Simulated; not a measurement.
# CdO (Monteponite) (Fm-3m): notebook, part 2 of 2

### 3 Relaxation of cell and atoms, r2SCAN+rVV10

File input.yaml:

```yaml
crystal:
  lattice:
    - [0.0, 2.3495, 2.3495]
    - [2.3495, 0.0, 2.3495]
    - [2.3495, 2.3495, 0.0]
  atoms:
    - { symbol: Cd, position: [0.0, 0.0, 0.0] }
    - { symbol: O, position: [0.5, 0.5, 0.5] }
hamiltonian:
  xc: r2scan
  pseudopotentials: { kind: paw }
  dispersion: rvv10
kpoints:
  mp_grid: { grid: [10, 10, 10] }
scf:
  occupations: { method: fermi_dirac, width: 0.05 }
output:
  forces: true
  stress: true
relax:
  f_tol: 0.01
  max_steps: 40
  cell: { stress_tol: 0.05 }
```

Potentials or basis: built-in PAW.

On the command line:

```
$ dft run input.yaml --threads 2 --pin off --max-ram 5120MiB --backend cpu --events-out ev --progress --plain --runs-dir out
```

What it wrote:

```text
Warning: RAYON_NUM_THREADS=2 ignored (pool sized by the plan → 2); use --threads N
Engine: dft, x86_64-unknown-linux-gnu
Pseudopotentials: kind: paw
Pseudopotential: Cd, paw, valence charge 20, recommended cutoff 500 eV (meta_gga), Cd.paw
Pseudopotential: O, paw, valence charge 6, recommended cutoff 500 eV (meta_gga), O.paw
Functional definition: r2SCAN+rVV10
  parameter k0 = 0.174
  parameter k1 = 0.065
  parameter a1 = 4.9479
  exchange = r2scan_x(k0 = k0, k1 = k1, a1 = a1)
  correlation = r2scan_c + rvv10(11.95, 0.0093)
Crystal: 2 atoms, lattice volume = 25.939 Å³
Basis set: ecut = 500 eV, 645 PW (Γ), exchange–correlation on 120×120×120 points (64 copies of the dense FFT grid, shifted against one another)
Bands: 17, of which v1, the nominal top of the filled ones, is band 13 counted from 1 (12 counted from 0)
Symmetry: 48 space group operations
Space group: Fm-3m (ITA 225), of the structure as read, at distance tolerance 3.0e-5 Å
k-points: 47 of 1000
Non-local potential: Cd, projectors of the file, l = 0: 3, l = 1: 2, l = 2: 2, l = 3: 1
Non-local potential: O, projectors of the file, l = 0: 2, l = 1: 2, l = 2: 1
PAW form: soft (Blöchl's): semilocal exchange-correlation on the pseudo side does not see the compensation charge
rVV10 density: all electrons in the spheres
PAW frozen core: Cd, regenerated for the run's functional (the file was generated under x = pbe(κ = 0.804, μ = 0.2195149727645171), c = pbe(β = 0.06672455060314922))
PAW frozen core: O, regenerated for the run's functional (the file was generated under x = pbe(κ = 0.804, μ = 0.2195149727645171), c = pbe(β = 0.06672455060314922))
PAW one-centre angular grid: Cd, 590 points (default); XC on 160 Gauss nodes
PAW one-centre angular grid: O, 302 points (default); XC on 160 Gauss nodes
Initial density: superposition of atomic densities (neutral atoms: chi_scale 0, normalization atom), corrected by the library's trained network
Initial wavefunctions: pseudopotential atomic-orbital guess
Functional: x = r2scan, c = r2scan + rvv10(b = 11.95, C = 0.0093); τ floored in thin density (d = 2e-4 eV/Å³)
SCF iter   1: F=—  HF=-8834.598971 eV  |F-HF|=—  |Δ(HF+E_count)|=         —  Δρ=9.99e-3  dr2=2.05e-2  dr2_τ=5.21e-2  ethr=1.77e-3  ⟨swp⟩=4.9  Hψ=3549  notcnv=0
preconditioner: auto → none  [insulator: Δε(μ)=0.921 eV  Ē_g=16.444 eV  σ=0.050 eV  W_gap=0.75  n_scr=14 (ndim 8)  ℏωp=30.9 eV  f_vac=0.001  D(μ)=0.04/eV (n_scr^D=0)  ε∞_Penn≈4.5]
SCF iter   2: F=—  HF=-8834.620090 eV  |F-HF|=—  |Δ(HF+E_count)|=   2.11e-2  Δρ=6.37e-3  dr2=3.72e-3  dr2_τ=1.37e-3  ethr=7.89e-5  ⟨swp⟩=2.0  Hψ=1786  notcnv=0
SCF iter   3: F=—  HF=-8834.620095 eV  |F-HF|=—  |Δ(HF+E_count)|=   5.33e-6  Δρ=2.72e-3  dr2=1.34e-3  dr2_τ=2.00e-4  ethr=1.43e-5  ⟨swp⟩=2.0  Hψ=1365  notcnv=0
SCF iter   4: F=—  HF=-8834.619999 eV  |F-HF|=—  |Δ(HF+E_count)|=   9.62e-5  Δρ=6.72e-4  dr2=8.90e-5  dr2_τ=8.52e-6  ethr=5.16e-6  ⟨swp⟩=2.0  Hψ=1114  notcnv=0
SCF iter   5: F=—  HF=-8834.619975 eV  |F-HF|=—  |Δ(HF+E_count)|=   2.45e-5  Δρ=1.03e-4  dr2=1.75e-6  dr2_τ=2.43e-7  ethr=3.42e-7  ⟨swp⟩=2.0  Hψ=906  notcnv=0
SCF iter   6: F=—  HF=-8834.619975 eV  |F-HF|=—  |Δ(HF+E_count)|=   6.05e-7  Δρ=2.19e-5  dr2=1.20e-7  dr2_τ=9.43e-9  ethr=6.74e-9  ⟨swp⟩=2.0  Hψ=1085  notcnv=0
SCF iter   7: F=-8834.619975 eV  HF=-8834.619975 eV  |F-HF|=6.73e-11  |Δ(HF+E_count)|=   2.29e-8  Δρ=1.34e-6  dr2=2.92e-10  dr2_τ=6.16e-11  ethr=3.85e-10  ⟨swp⟩=4.0  Hψ=2319  notcnv=0
SCF 1 converged in 7 iterations: F = -8834.619975 eV  dr2 = 2.92e-10
relax step   1: F+E_penalty+E_count = -8834.61997534 eV  Δ(F+E_penalty+E_count) = +0.000e0 eV  max|allowed force component| = 1.124e-29 eV/Å  Δτ_max = 0.0000 Å  P = -1.102 GPa  Ω = 25.939 Å³  (7 SCF iters, dr2 threshold 1.00e-7 eV, accepted)
Crystal: 2 atoms, lattice volume = 25.703 Å³
rVV10 density: all electrons in the spheres
Initial density: handed on by an earlier stage of this run
[... 15 lines left out ...]
automatic band count: iteration 1 solves 16 bands in place of 17: the levels show a gap, and the empty bands left out lie too high to hold charge; the band table lists the bands solved (type scf.n_extra_bands for more)
preconditioner: auto → none  [insulator: Δε(μ)=0.934 eV  Ē_g=15.168 eV  σ=0.050 eV  W_gap=0.85  n_scr=14 (ndim 8)  ℏωp=31.0 eV  f_vac=0.003  D(μ)=0.04/eV (n_scr^D=0)  ε∞_Penn≈5.2]
SCF iter   2: F=—  HF=-8834.620776 eV  |F-HF|=—  |Δ(HF+E_count)|=   1.02e-4  Δρ=1.00e-4  dr2=2.40e-6  dr2_τ=1.57e-7  ethr=9.03e-9  ⟨swp⟩=2.0  Hψ=1365  notcnv=0
SCF iter   3: F=—  HF=-8834.620776 eV  |F-HF|=—  |Δ(HF+E_count)|=   5.71e-8  Δρ=1.03e-4  dr2=2.09e-6  dr2_τ=2.76e-7  ethr=9.03e-9  ⟨swp⟩=2.0  Hψ=1176  notcnv=0
SCF iter   4: F=-8834.620775 eV  HF=-8834.620775 eV  |F-HF|=7.62e-8  |Δ(HF+E_count)|=   5.21e-7  Δρ=2.54e-5  dr2=9.40e-8  dr2_τ=7.05e-9  ethr=7.69e-10  ⟨swp⟩=2.8  Hψ=2638  notcnv=0
SCF 3 converged in 4 iterations: F = -8834.620775 eV  dr2 = 9.40e-8
relax step   3: F+E_penalty+E_count = -8834.62077528 eV  Δ(F+E_penalty+E_count) = -4.783e-6 eV  max|allowed force component| = 1.446e-30 eV/Å  Δτ_max = 0.0000 Å  P = -0.005 GPa  Ω = 25.752 Å³  energy of the carried Pulay correction = +1.499e-4 eV  (4 SCF iters, dr2 threshold 2.00e-7 eV, accepted)
rVV10 density: all electrons in the spheres
Initial wavefunctions: pseudopotential atomic-orbital guess (no wavefunctions were taken with the density)
iter 1 solved again at ethr=6.26e-9 eV; its pass at ethr=3.10e-3 eV (dr2=1.63e-6 eV) is discarded
SCF iter   1: F=—  HF=-8834.620616 eV  |F-HF|=—  |Δ(HF+E_count)|=         —  Δρ=4.05e-5  dr2=1.33e-7  dr2_τ=1.60e-7  ethr=6.26e-9  ⟨swp⟩=3.1  Hψ=5755  notcnv=0
preconditioner: auto → none  [insulator: Δε(μ)=0.935 eV  Ē_g=16.442 eV  σ=0.050 eV  W_gap=0.85  n_scr=14 (ndim 8)  ℏωp=31.0 eV  f_vac=0.003  D(μ)=0.04/eV (n_scr^D=0)  ε∞_Penn≈4.6]
SCF iter   2: F=—  HF=-8834.620616 eV  |F-HF|=—  |Δ(HF+E_count)|=   2.60e-8  Δρ=1.66e-5  dr2=2.78e-8  dr2_τ=1.25e-8  ethr=5.10e-10  ⟨swp⟩=2.0  Hψ=1223  notcnv=0
SCF iter   3: F=—  HF=-8834.620616 eV  |F-HF|=—  |Δ(HF+E_count)|=   3.56e-9  Δρ=9.09e-6  dr2=5.02e-9  dr2_τ=3.55e-9  ethr=1.07e-10  ⟨swp⟩=2.0  Hψ=1223  notcnv=0
SCF iter   4: F=—  HF=-8834.620616 eV  |F-HF|=—  |Δ(HF+E_count)|=   2.85e-9  Δρ=4.32e-6  dr2=7.01e-10  dr2_τ=7.98e-10  ethr=1.93e-11  ⟨swp⟩=2.3  Hψ=1029  notcnv=0
SCF iter   5: F=—  HF=-8834.620616 eV  |F-HF|=—  |Δ(HF+E_count)|=  9.79e-10  Δρ=9.50e-7  dr2=3.09e-11  dr2_τ=3.86e-11  ethr=2.69e-12  ⟨swp⟩=2.4  Hψ=1408  notcnv=0
SCF iter   6: F=-8834.620616 eV  HF=-8834.620616 eV  |F-HF|=0.00e0  |Δ(HF+E_count)|=  6.18e-11  Δρ=8.36e-8  dr2=2.93e-13  dr2_τ=3.30e-13  ethr=1.00e-12  ⟨swp⟩=4.0  Hψ=2825  notcnv=0
SCF 4 converged in 6 iterations: F = -8834.620616 eV  dr2 = 2.93e-13
relax step   4: F+E_penalty+E_count = -8834.62061624 eV  Δ(F+E_penalty+E_count) = +1.590e-4 eV  max|allowed force component| = 1.134e-30 eV/Å  Δτ_max = 0.0000 Å  P = -0.006 GPa  Ω = 25.752 Å³  stress off target by 6.26e-3 GPa  SCF on the basis re-selected at this cell (its energy is not comparable with the rows above)  (6 SCF iters)
basis re-selected at this cell: Δ(F+E_penalty+E_count) = +1.590e-4 eV, ΔP = -0.001 GPa vs the last step (what re-selecting the basis moved, of the pressure what is left beyond the Pulay correction that the steps carried, after the strain that the cell walked since its last selection, with what the two solves' SCF thresholds leave and, on support functions, any second-order correction that the steps lacked; it is no measure of the basis error at this ecutwfc). This SCF's stress stands 6.26e-3 GPa from its target on what of the cell is left free (relax.cell.stress_tol is 5.00e-2 GPa) and its largest allowed force component is 1.13e-30 eV/Å (relax.f_tol is 1.00e-2 eV/Å): within both
SCF converged after 6 iterations
Free energy (F): -8834.620616 eV
Harris-Foulkes:  -8834.620616 eV  (|F-HF|=0.00e0)
Internal energy: -8834.620109 eV  (E = F + TS)
E sigma→0 (E₀):  -8834.620362 eV
Entropy (-TS):   -0.000508 eV (-0.254 meV/atom)
Fermi energy:    12.660102 eV
--- Per-component energies (eV) ---
  E_band       = -377.629674
  E_kinetic    = 681.839109
  E_local      = -3025.416819  (includes V_loc(G=0)·N_el)
  E_nonlocal   = 84.343171
  E_hartree    = 1404.781794
  E_xc         = -239.730648
  E_vxc        = -350.496074  (∫ρ·V_xc dr)
  E_paw        = -4267.885336  (= ΣΔE_a)
  E_vpaw       = -601.162456  (= ΣTr[D̂ρ^β])
  E_aug_tail   = 0.000751  (compensation charges beyond the density's cutoff)
  E_vtau       = 23.699076  (kinetic-family band-sum trace: ∫τ·v_τ [+ j·A + Jᵃ·Aᵃ] dr)
  E_ewald      = -3471.955420
  E_core_change = -0.596712  (= ΣΔE_core)
  E_smearing   = -0.000508  (= −TS)
  E_closure    = 0.000000  (closes the sum)
  Σ components = -8834.620616   (vs F -8834.620616, Δ=0.00e0)
--- Forces (eV/Å), atoms counted from 1 ---
  atom   1  Cd    -0.00000000     0.00000000     0.00000000
  atom   2  O      0.00000000    -0.00000000     0.00000000
  max |Σ_I F_I| component: 2.60e-30 eV/Å
--- Stress (GPa, compression-positive) ---
       -0.006257       0.000000       0.000000
        0.000000      -0.006257       0.000000
        0.000000       0.000000      -0.006257
  P = ⅓ Tr σ = -0.0063 GPa (-0.063 kbar)
--- Relaxed structure (3 steps of the walk, 3 accepted, 1 SCFs on fresh bases) ---
  F+E_penalty+E_count = -8834.62061624 eV   max|allowed force component| = 1.134e-30 eV/Å   (the final SCF, on the basis selected at the relaxed cell)
  cell:  # Å, volume = 25.7524 Å³
    - [8.598440305511308e-35, 2.3438458699519824, 2.3438458699519824]
    - [2.3438458699519824, 2.6817722989174566e-34, 2.3438458699519824]
    - [2.3438458699519824, 2.3438458699519824, 4.815459337692485e-34]
  atoms:
    - { symbol: Cd, position: [-3.869116682784728e-37, 1.334178166444645e-37, 6.137219565825756e-37] }
    - { symbol: O, position: [0.5, 0.5, 0.5] }
```

Run time: 8.1 s. Hardware: 2 threads of Intel Xeon Platinum 8559C (Emerald Rapids), shared host; peak memory 0.57 GiB.

Results:

```yaml
Free_energy: -8834.6206 eV
Relaxed_volume: 12.88 Å³/atom
Relaxed_cell: a = 3.315 Å, b = 3.315 Å, c = 3.315 Å, α = 60.00°, β = 60.00°, γ = 60.00°
Space_group_after_relaxing_to_0.05_Å: Fm-3m (No. 225)
Energy_gained_by_relaxing: 0.3 meV/atom
Ionic_steps: 4
Pressure_after_relaxing: 0.0 GPa
```

The path:
| step | energy change (eV) | largest force (eV/Å) | volume (Å³) |
| --- | --- | --- | --- |
| 1 | 0.0000 | 0.0000 | 25.94 |
| 2 | -0.0008 | 0.0000 | 25.70 |
| 3 | -0.0008 | 0.0000 | 25.75 |
| 4 | -0.0006 | 0.0000 | 25.75 |

Final structure:
```
Cd O
1.0
     0.00000    2.34385    2.34385
     2.34385    0.00000    2.34385
     2.34385    2.34385    0.00000
Cd O
1 1
Cartesian
  0.0000 0.0000 0.0000
  2.3438 2.3438 2.3438
```

Caveat: the plane-wave basis is chosen anew once the cell has moved, so the energies of steps on either side of that aren't comparable; the PAW data sets come from PBE, with cores solved anew for the run's functional, which leaves a small shift of forces and pressure.

### 4 Single point, PBE

File input.yaml:

```yaml
crystal:
  lattice:
    - [0.0, 2.3495, 2.3495]
    - [2.3495, 0.0, 2.3495]
    - [2.3495, 2.3495, 0.0]
  atoms:
    - { symbol: Cd, position: [0.0, 0.0, 0.0] }
    - { symbol: O, position: [0.5, 0.5, 0.5] }
hamiltonian:
  xc: pbe
  pseudopotentials: { kind: paw }
kpoints:
  mp_grid: { grid: [10, 10, 10] }
scf:
  occupations: { method: fermi_dirac, width: 0.05 }
basis:
  ecutwfc: "350 eV"
output:
  forces: true
  stress: true
  eigenvalues: true
  write_density: true
  write_potential: true
  elf: true
  volumetric_format: npy
```

Potentials or basis: built-in PAW.

On the command line:

```
$ dft run input.yaml --threads 2 --pin off --max-ram 5120MiB --backend cpu --events-out ev --progress --plain --runs-dir out
```

What it wrote:

```text
Warning: basis.ecutwfc = 350 eV is below the records' recommended 420 eV, and the density's cutoff is lower with it unless basis.ecutrho_ratio is high enough to keep the records' density cutoff: compare with a run at a higher cutoff
Warning: RAYON_NUM_THREADS=2 ignored (pool sized by the plan → 2); use --threads N
[... 4 set-up lines as earlier in the session ...]
Functional definition: PBE
  parameter kappa = 0.804
  parameter beta = 0.06672455060314922
  exchange = pbe_x(kappa = kappa, mu = beta*pi^2/3)
  correlation = pbe_c(beta = beta)
Crystal: 2 atoms, lattice volume = 25.939 Å³
Basis set: ecut = 350 eV, 387 PW (Γ), exchange–correlation on 48×48×48 points (8 copies of the dense FFT grid, shifted against one another)
Bands: 17, of which v1, the nominal top of the filled ones, is band 13 counted from 1 (12 counted from 0)
[... 2 set-up lines as earlier in the session ...]
k-points: 47 of 1000
[... 7 set-up lines as earlier in the session ...]
Functional: x = pbe(κ = 0.804, μ = 0.2195149727645171), c = pbe(β = 0.06672455060314922)
SCF iter   1: F=—  HF=-8821.327777 eV  |F-HF|=—  |Δ(HF+E_count)|=         —  Δρ=4.82e-3  dr2=1.15e-3  ethr=1.77e-3  ⟨swp⟩=4.6  Hψ=3459  notcnv=0
preconditioner: auto → none  [insulator: Δε(μ)=0.605 eV  Ē_g=15.451 eV  σ=0.050 eV  W_gap=0.96  n_scr=14 (ndim 8)  ℏωp=30.9 eV  f_vac=0.002  D(μ)=0.04/eV (n_scr^D=0)  ε∞_Penn≈5.0]
SCF iter   2: F=—  HF=-8821.328764 eV  |F-HF|=—  |Δ(HF+E_count)|=   9.88e-4  Δρ=2.09e-3  dr2=1.55e-4  ethr=4.44e-6  ⟨swp⟩=2.0  Hψ=1575  notcnv=0
SCF iter   3: F=—  HF=-8821.329127 eV  |F-HF|=—  |Δ(HF+E_count)|=   3.63e-4  Δρ=3.75e-4  dr2=1.27e-5  ethr=5.94e-7  ⟨swp⟩=2.0  Hψ=1223  notcnv=0
SCF iter   4: F=—  HF=-8821.329138 eV  |F-HF|=—  |Δ(HF+E_count)|=   1.11e-5  Δρ=1.20e-4  dr2=2.01e-6  ethr=4.89e-8  ⟨swp⟩=2.0  Hψ=1363  notcnv=0
iter 5 did not close the SCF: its close was put off for the readings that it lacked (scf_convergence_deferred on its scf_iter line)
SCF iter   5: F=-8821.329138 eV  HF=-8821.329138 eV  |F-HF|=4.19e-9  |Δ(HF+E_count)|=   1.50e-7  Δρ=2.34e-5  dr2=6.62e-8  ethr=7.75e-9  ⟨swp⟩=2.4  Hψ=1331  notcnv=0
SCF iter   6: F=-8821.329138 eV  HF=-8821.329138 eV  |F-HF|=3.62e-10  |Δ(HF+E_count)|=   3.07e-8  Δρ=3.55e-6  dr2=1.44e-9  ethr=2.54e-10  ⟨swp⟩=4.0  Hψ=4015  notcnv=0
SCF 1 converged in 6 iterations: F = -8821.329138 eV  dr2 = 1.44e-9
SCF converged after 6 iterations
Free energy (F): -8821.329138 eV
Harris-Foulkes:  -8821.329138 eV  (|F-HF|=3.62e-10)
Internal energy: -8821.328601 eV  (E = F + TS)
E sigma→0 (E₀):  -8821.328870 eV
Entropy (-TS):   -0.000537 eV (-0.269 meV/atom)
Fermi energy:    12.858506 eV
--- Per-component energies (eV) ---
  E_band       = -351.939661
  E_kinetic    = 681.162238
  E_local      = -3035.203270  (includes V_loc(G=0)·N_el)
  E_nonlocal   = 82.971578
  E_hartree    = 1406.852222
  E_xc         = -250.638101
  E_vxc        = -315.995872  (∫ρ·V_xc dr)
  E_paw        = -4242.876287  (= ΣΔE_a)
  E_vpaw       = -578.584064  (= ΣTr[D̂ρ^β])
  E_aug_tail   = 0.003092  (compensation charges beyond the density's cutoff)
  E_ewald      = -3463.600073
  E_smearing   = -0.000537  (= −TS)
  E_closure    = 0.000000  (closes the sum)
  Σ components = -8821.329138   (vs F -8821.329138, Δ=0.00e0)
--- Forces (eV/Å), atoms counted from 1 ---
  atom   1  Cd    -0.00000000     0.00000000     0.00000000
  atom   2  O      0.00000000    -0.00000000     0.00000000
  max |Σ_I F_I| component: 1.50e-29 eV/Å
--- Stress (GPa, compression-positive) ---
        6.137064       0.000000       0.000000
        0.000000       6.137064      -0.000000
        0.000000      -0.000000       6.137064
  P = ⅓ Tr σ = 6.1371 GPa (61.371 kbar)
--- Band table (eV; the first three rows and the last of 47) ---
  k-point 0: bands = ["-87.7108", "-48.8022", "-48.8022", "-48.8022", "-4.6797", "5.9934", "5.9934", "5.9934", "6.2979", "6.2979", "11.3354", "11.3354", "11.3354", "12.2780", "27.2217", "29.7391", "29.7391"]
  k-point 1: bands = ["-87.7106", "-48.8038", "-48.8024", "-48.8024", "-4.6110", "5.9527", "6.0098", "6.0098", "6.2305", "6.2305", "10.4647", "11.4782", "11.4782", "13.3000", "26.1797", "28.8783", "28.8783"]
  k-point 2: bands = ["-87.7104", "-48.8080", "-48.8031", "-48.8031", "-4.4254", "5.7989", "5.8932", "5.8932", "6.2347", "6.2347", "9.5519", "11.8296", "11.8296", "14.6709", "23.9719", "27.3319", "27.3319"]
  k-point 46: bands = ["-87.7094", "-48.8148", "-48.8120", "-48.8089", "-3.9471", "5.7371", "5.8709", "6.0314", "6.6842", "6.8906", "9.3997", "9.9602", "10.7957", "18.4406", "21.4085", "21.9346", "23.7664"]
```

v_z.tsv:

```text
# z_ang	v_es[eV]	v_tot[eV]
# format = dft-planar-average/11
# xc	pbe
# density_cutoff_ev	1400
# datasets	Cd=:simpson_from_first_knot:soft	O=:simpson_from_first_knot:soft
# lattice	0.000000000	2.349500000	2.349500000
# lattice	2.349500000	0.000000000	2.349500000
# lattice	2.349500000	2.349500000	0.000000000
# sites	2
# site	48	0.000000000	0.000000000	0.000000000
# site	8	2.349500000	2.349500000	2.349500000
0.000000	6.179244e0	-6.312420e0
0.138446	6.359741e0	-6.074212e0
0.276891	6.856131e0	-5.396792e0
0.415337	7.605204e0	-4.354553e0
0.553782	8.503041e0	-3.114623e0
0.692228	9.530141e0	-1.778602e0
[... 16 lines left out ...]
3.045804	6.856131e0	-5.396792e0
3.184249	6.359741e0	-6.074212e0
```

It took 0.73 s on 2 threads of Intel Xeon Platinum 8559C (Emerald Rapids), shared host; peak memory 0.41 GiB.

What came out:

```yaml
Free_energy: -8821.3291 eV
Pressure: 6.1 GPa
Band_gap_on_the_k_mesh: none (metal or under the smearing width)
```

Levels at points of the mesh, in eV from the Fermi level:
| k point | band 9 | band 10 | band 11 | band 12 | band 13 | band 14 | band 15 | band 16 | band 17 |
| --- | --- | --- | --- | --- | --- | --- | --- | --- | --- |
| (0.00, 0.00, 0.00) | -6.56 | -6.56 | -1.52 | -1.52 | -1.52 | -0.58 | 14.36 | 16.88 | 16.88 |
| (0.00, 0.00, -0.50) | -6.31 | -6.31 | -3.97 | -0.17 | -0.17 | 4.27 | 7.16 | 11.72 | 11.72 |
| (0.00, -0.50, -0.50) | -6.17 | -5.87 | -4.48 | -2.48 | -2.48 | 3.75 | 8.35 | 11.08 | 13.14 |

Caveat: the pressure holds a Pulay correction of +5.0 GPa for the finite cutoff; this crystal is a semiconductor, whose small gap the functional closes, so the metal is an error of the method; the cutoff lies under the one recommended for these potentials.

### 5 Summary

| task | level | cell | cutoff (eV) | pressure (GPa) | relaxed volume (Å³/atom) |
| --- | --- | --- | --- | --- | --- |
| relaxation of cell and atoms | BLYP+D4 | relaxed | 420 | 0.0 | 13.42 |
| relaxation of cell and atoms | r2SCAN+rVV10 | relaxed | 500 | 0.0 | 12.88 |
| single point | PBE | as given | 350 | 6.1 | - |

Alike in all rows: potentials or basis built-in PAW; no spin polarisation; k mesh 10 × 10 × 10; smearing fermi-dirac 0.05 eV.

Caveats: the plane-wave basis is chosen anew once the cell has moved, so the energies of steps on either side of that aren't comparable (some runs); the PAW data sets come from PBE, with cores solved anew for the run's functional, which leaves a small shift of forces and pressure (some runs); the pressure holds a Pulay correction of +5.0 GPa for the finite cutoff (some runs); this crystal is a semiconductor, whose small gap the functional closes, so the metal is an error of the method (some runs); the cutoff lies under the one recommended for these potentials (some runs).

Absolute energies hang on the potentials; compare differences alone.
